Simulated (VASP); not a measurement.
# MgO2 (Pa-3) in VASP: further runs, part 3 of 3

VASP 6.6.1. Earlier steps stand in the parts before.

## (5) Relaxation of cell and atoms, PBE+D4

The input, INCAR:

```
SYSTEM = MgO2
  PREC = Accurate
  ENCUT = 600
  EDIFF = 1E-6
  ISMEAR = -1
  SIGMA = 0.05
  LREAL = .FALSE.
  LASPH = .TRUE.
  NELM = 80
  ALGO = Normal
  ISIF = 3
  LWAVE = .FALSE.
  LCHARG = .FALSE.
  GGA = PE
  IVDW = 13
  IBRION = 2
  NSW = 60
  EDIFFG = -0.01
```

The input, KPOINTS:

```
Automatic mesh
0
G
  6 6 6
  0 0 0
```

The input, POSCAR:

```
MgO2
1.0
    4.8286124700      0.0000000000      0.0000000000
    0.0000000000      4.8286124700      0.0000000000
    0.0000000000      0.0000000000      4.8286124700
Mg O
4 8
Direct
    0.0000000000      0.0000000000      0.0000000000
    0.5000000000      0.0000000000      0.5000000000
    0.5000000000      0.5000000000      0.0000000000
    0.0000000000      0.5000000000      0.5000000000
    0.5894244400      0.9105755600      0.0894244400
    0.9105755600      0.0894244400      0.5894244400
    0.0894244400      0.5894244400      0.9105755600
    0.4105755600      0.4105755600      0.4105755600
    0.5894244400      0.5894244400      0.5894244400
    0.9105755600      0.4105755600      0.0894244400
    0.0894244400      0.9105755600      0.4105755600
    0.4105755600      0.0894244400      0.9105755600
```

Launch:

```console
$ cat potpaw_PBE.64/Mg/POTCAR potpaw_PBE.64/O/POTCAR > POTCAR
$ mpirun -np 1 vasp_std > vasp.out
```

Results (log left out):

```
Free energy                            : -67.9327 eV
Relaxed volume                         : 9.55 Å³/atom
Relaxed cell                           : a = 4.857 Å, b = 4.857 Å, c = 4.857 Å, α = 90.00°, β = 90.00°, γ = 90.00°
Space group after relaxing (to 0.05 Å) : Pa-3 (No. 205)
Energy gained by relaxing              : 1.3 meV/atom
Ionic steps                            : 5
Pressure after relaxing                : 0.0 GPa
Largest force after relaxing           : 0.003 eV/Å
Band gap on the k mesh                 : 3.86 eV, indirect (least direct gap 3.97 eV)
Dispersion energy per atom             : -0.138 eV
```

Forces on the atoms (eV/Å):
```
Mg   0.000  0.000  0.000
Mg   0.000  0.000  0.000
Mg   0.000  0.000  0.000
Mg   0.000  0.000  0.000
O   -0.002  0.002 -0.002
O    0.002 -0.002 -0.002
O   -0.002 -0.002  0.002
O    0.002  0.002  0.002
O   -0.002 -0.002 -0.002
O    0.002  0.002 -0.002
O   -0.002  0.002  0.002
O    0.002 -0.002  0.002
```

The path:
| step | energy change (eV) | largest force (eV/Å) | pressure (GPa) | volume (Å³) |
| --- | --- | --- | --- | --- |
| 1 | 0.0000 | 0.1052 | 2.60 | 112.58 |
| 2 | -0.0087 | 0.2600 | -0.98 | 115.08 |
| 3 | -0.0137 | 0.1286 | 0.37 | 114.13 |
| 4 | -0.0154 | 0.0605 | -0.18 | 114.81 |
| 5 | -0.0159 | 0.0032 | 0.00 | 114.58 |

Final structure:
```
Mg O
1.0
     4.85709    0.00000    0.00000
     0.00000    4.85709    0.00000
     0.00000    0.00000    4.85709
Mg O
4 8
Direct
  0.00000 0.00000 0.00000
  0.50000 0.00000 0.50000
  0.50000 0.50000 0.00000
  0.00000 0.50000 0.50000
  0.58940 0.91060 0.08940
  0.91060 0.08940 0.58940
  0.08940 0.58940 0.91060
  0.41060 0.41060 0.41060
  0.58940 0.58940 0.58940
  0.91060 0.41060 0.08940
  0.08940 0.91060 0.41060
  0.41060 0.08940 0.91060
```

Levels at points of the mesh, in eV from the valence-band top:
| k point | band 25 | band 26 | band 27 | band 28 | band 29 | band 30 | band 31 | band 32 |
| --- | --- | --- | --- | --- | --- | --- | --- | --- |
| (0.00, 0.00, 0.00) | -0.47 | -0.47 | 0.00 | 0.00 | 4.47 | 4.47 | 4.47 | 4.48 |
| (0.50, 0.00, 0.00) | -0.70 | -0.70 | -0.12 | -0.12 | 3.91 | 3.91 | 4.34 | 4.34 |
| (0.50, 0.50, 0.00) | -0.48 | -0.48 | -0.48 | -0.48 | 4.12 | 4.12 | 4.12 | 4.12 |
| (0.50, 0.50, 0.50) | -0.55 | -0.55 | -0.55 | -0.55 | 4.41 | 4.41 | 4.41 | 4.41 |

A k mesh can miss the band edges.

## (6) Relaxation of cell and atoms, PBE+rVV10

The input, INCAR:

```
SYSTEM = MgO2
PREC     = Accurate       ! precision mode
ENCUT    = 600            ! plane-wave cutoff, eV
EDIFF    = 1E-7           ! SCF threshold, eV
ISMEAR   = -1             ! smearing method
SIGMA    = 0.05           ! smearing width, eV
LREAL    = .FALSE.        ! projectors in reciprocal space
LASPH    = .TRUE.         ! aspherical terms in the spheres
NELM     = 80             ! most SCF steps
ALGO     = Fast           ! electronic algorithm
ISIF     = 3              ! what is computed and relaxed
LWAVE    = .FALSE.        ! write WAVECAR
LCHARG   = .FALSE.        ! write CHGCAR
GGA      = PE             ! functional
LUSE_VDW = .TRUE.       
IVDW_NL  = 2            
BPARAM   = 10.0         
CPARAM   = 0.0093       
IBRION   = 2              ! ionic algorithm
NSW      = 60             ! ionic steps
EDIFFG   = -0.01          ! ionic threshold
```

KPOINTS is that of step 5.

POSCAR is that of step 5.

Potentials or basis: VASP PAW PBE potentials, release 64 (Mg, O).

Launch:

```console
$ cat potpaw_PBE.64/Mg/POTCAR potpaw_PBE.64/O/POTCAR > POTCAR
$ mpirun -np 1 vasp_std > vasp.out
```

It converged, with:

* Free energy: -63.9338 eV
* Relaxed volume: 9.61 Å³/atom
* Relaxed cell: a = 4.868 Å, b = 4.868 Å, c = 4.868 Å, α = 90.00°, β = 90.00°, γ = 90.00°
* Space group after relaxing (to 0.05 Å): Pa-3 (No. 205)
* Energy gained by relaxing: 2.5 meV/atom
* Ionic steps: 5
* Pressure after relaxing: 0.0 GPa
* Band gap on the k mesh: 3.80 eV, indirect (least direct gap 3.92 eV)

The path:
| step | energy change (eV) | largest force (eV/Å) | pressure (GPa) | volume (Å³) |
| --- | --- | --- | --- | --- |
| 1 | 0.0000 | 0.1193 | 3.60 | 112.58 |
| 2 | -0.0187 | 0.3253 | -1.27 | 116.05 |
| 3 | -0.0264 | 0.1764 | 0.36 | 114.81 |
| 4 | -0.0293 | 0.0909 | -0.18 | 115.66 |
| 5 | -0.0304 | 0.0003 | -0.01 | 115.38 |

Final structure:
```
CELL_PARAMETERS angstrom
4.86825 0.00000 0.00000
0.00000 4.86825 0.00000
0.00000 0.00000 4.86825
ATOMIC_POSITIONS crystal
Mg 0.00000 0.00000 0.00000
Mg 0.50000 0.00000 0.50000
Mg 0.50000 0.50000 0.00000
Mg 0.00000 0.50000 0.50000
O 0.58931 0.91069 0.08931
O 0.91069 0.08931 0.58931
O 0.08931 0.58931 0.91069
O 0.41069 0.41069 0.41069
O 0.58931 0.58931 0.58931
O 0.91069 0.41069 0.08931
O 0.08931 0.91069 0.41069
O 0.41069 0.08931 0.91069
```

Levels at points of the mesh, in eV from the valence-band top:
| k point | band 24 | band 25 | band 26 | band 27 | band 28 | band 29 | band 30 | band 31 | band 32 | band 33 |
| --- | --- | --- | --- | --- | --- | --- | --- | --- | --- | --- |
| (0.00, 0.00, 0.00) | -0.47 | -0.47 | -0.47 | 0.00 | 0.00 | 4.42 | 4.42 | 4.42 | 4.44 | 6.28 |
| (0.50, 0.00, 0.00) | -0.86 | -0.70 | -0.70 | -0.12 | -0.12 | 3.86 | 3.86 | 4.30 | 4.30 | 8.58 |
| (0.50, 0.50, 0.00) | -0.67 | -0.48 | -0.48 | -0.48 | -0.48 | 4.07 | 4.07 | 4.07 | 4.07 | 9.37 |
| (0.50, 0.50, 0.50) | -0.73 | -0.55 | -0.55 | -0.55 | -0.55 | 4.36 | 4.36 | 4.36 | 4.36 | 9.29 |

## (7) The runs side by side

```tsv
task	level	cell	cutoff (eV)	smearing	gap on the mesh (eV)	pressure (GPa)	relaxed volume (Å³/atom)
single point	PBE	as given	520	gaussian 0.014 eV	3.95	5.3	-
relaxation of cell and atoms	PBE+D3	relaxed	600	fermi-dirac 0.05 eV	3.85	0.0	9.59
relaxation of cell and atoms	PBE+D3(BJ)	relaxed	600	fermi-dirac 0.05 eV	3.89	0.0	9.49
relaxation of cell and atoms	PBE+D4	relaxed	600	fermi-dirac 0.05 eV	3.86	0.0	9.55
relaxation of cell and atoms	PBE+rVV10	relaxed	600	fermi-dirac 0.05 eV	3.80	0.0	9.61
```

Alike in all rows: potentials or basis VASP PAW PBE potentials, release 64 (Mg, O); no spin polarisation; k mesh 6 × 6 × 6.

Absolute energies hang on the potentials; compare differences alone.
